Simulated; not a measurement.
## TiO2: La on a Ti site

Computed with a plane-wave PAW code (scalar-relativistic, PAW set soft_2): PBEsol, collinear spin where a state has unpaired electrons to hold, 420 eV cutoff, k-mesh 2×2×2 shifted by half a step.

The relaxed host crystal (Kohn–Sham gap 2.11 eV over the whole zone):

```
Ti O
1.0
    -1.88440    1.88440    4.77915
     1.88440   -1.88440    4.77915
     1.88440    1.88440   -4.77915
Ti O
2 4
Direct
  0.00000 0.00000 0.00000
  0.75000 0.25000 0.50000
  0.95743 0.45743 0.50000
  0.20743 0.20743 0.00000
  0.54257 0.04257 0.50000
  0.79257 0.79257 0.00000
```

Supercell of 30 atoms, rows of the matrix [[0,1,2],[2,0,1],[-1,1,-1]] times the cell vectors; La on a Ti site at (0.000, 0.000, 0.000) in fractions of the cell above. Atoms are relaxed at the host's cell; charged cells sit in a uniform background.

**Question.** How does the lattice relax around the defect, and where do the electrons go?

**Answer.** Distances from the La atom (Å), by shell of the perfect crystal:

```
shell      perfect crystal             charge 0            charge -1
  6 O  1.95 (1.93 to 1.98)  2.25 (2.21 to 2.34)  2.24 (2.19 to 2.34)
```

```json
{"charge": "0", "moment of the cell (μB)": "1.00", "moment on La (μB)": "0.01", "4f electrons on La": "0.4", "gap of the cell on the mesh (eV)": "0.00", "carriers": "in a band of the host or near its edge"}
{"charge": "-1", "moment of the cell (μB)": "0.00", "moment on La (μB)": "0.00", "4f electrons on La": "–", "gap of the cell on the mesh (eV)": "2.44", "carriers": "none in the bands"}
```

On this mesh the host's own supercell has a gap of 2.33 eV.

At charge 0 a carrier lies in a band of the host or at its edge (levels aligned by the semicore states), so it isn't shown to be bound to the defect (semilocal functionals spread carriers too far and can miss a bound one), and no level is taken from that state.

No formation energy is given, since the neutral cell holds a carrier in a band.

Relaxed cell at charge -1:

```
TiO2 La_Ti charge -1
1.0
     5.6532    1.8844   -4.7792
    -1.8844    5.6532    4.7792
     1.8844   -5.6532    4.7792
La Ti O
1 9 20
Direct
  0.4000 0.8000 0.6000
  0.6062 0.2159 0.4120
  0.0038 0.9880 0.9941
  0.7962 0.5903 0.1841
  0.1938 0.4059 0.8097
  0.0935 0.4301 0.1372
  0.3071 0.8634 0.9699
  0.7065 0.6436 0.5366
  0.4929 0.2628 0.7564
  0.9000 0.0500 0.3500
  0.0529 0.5873 0.3305
  0.3045 0.0710 0.1630
  0.7471 0.8777 0.7344
  0.4955 0.4586 0.9665
  0.9000 0.2685 0.5685
  0.9627 0.1757 0.1768
  0.1814 0.6048 0.0168
  0.6186 0.4354 0.6235
  0.4000 0.0446 0.8446
  0.8373 0.8140 0.4129
  0.1080 0.2370 0.9414
  0.3433 0.6656 0.8127
  0.6920 0.4335 0.3290
  0.4567 0.0695 0.5223
  0.9000 0.8315 0.1315
  0.4000 0.5554 0.3554
  0.6011 0.9871 0.2243
  0.0120 0.7765 0.7952
  0.7880 0.3832 0.9646
  0.1989 0.2232 0.5860
```

Caveats: semilocal functionals make gaps too small, which shifts levels too; small supercell, so energies and levels can be off by tenths of an eV; the atoms kept the symmetry of the start, so a distorted state could lie lower.

La substitutes as La³⁺ for Ti⁴⁺ and so acts as an acceptor, one electron short of filling the O 2p valence band. In the neutral cell this gives a hole with a moment of 1.00 μB, almost none of it on La. The added electron fills the hole, and the cell's gap of 2.44 eV, no smaller than the host's on the same mesh, gives no sign of a deep La-derived level. The 4f count of 0.4 probably reflects oxygen tails and weak covalent mixing rather than an occupied 4f shell.

The outward relaxation is mainly a size effect: the mean La–O distance grows from 1.95 to 2.25 Å in the neutral cell and is nearly the same, 2.24 Å, once the hole is filled. These bonds are still short for La³⁺ in oxides, which suggests that the surrounding lattice keeps the ion compressed. Whether oxygen vacancies, the usual compensating donors in titania, would supply the electron for the charged state isn't tested here.

Cost: 6 of the runs behind this needed 1.9 s to 1.9 min of wall time each (median 20 s), on 8 threads of Arm Neoverse V1. Of these: PBEsol single point (30 atoms), 1.9 s; PBEsol cell relaxation (6 atoms), 12 s; PBEsol phonon run, 59 s; PBEsol relaxation (2 runs, 30 atoms), 27 s to 1.9 min each. Launch command: `dft run input.yaml --threads 8 --pin off --max-ram 16384MiB --backend cpu --events-out ev --progress --plain --runs-dir out`. Each time covers all that its run computed. The machines were shared, so the times are rough. The program was a development build.
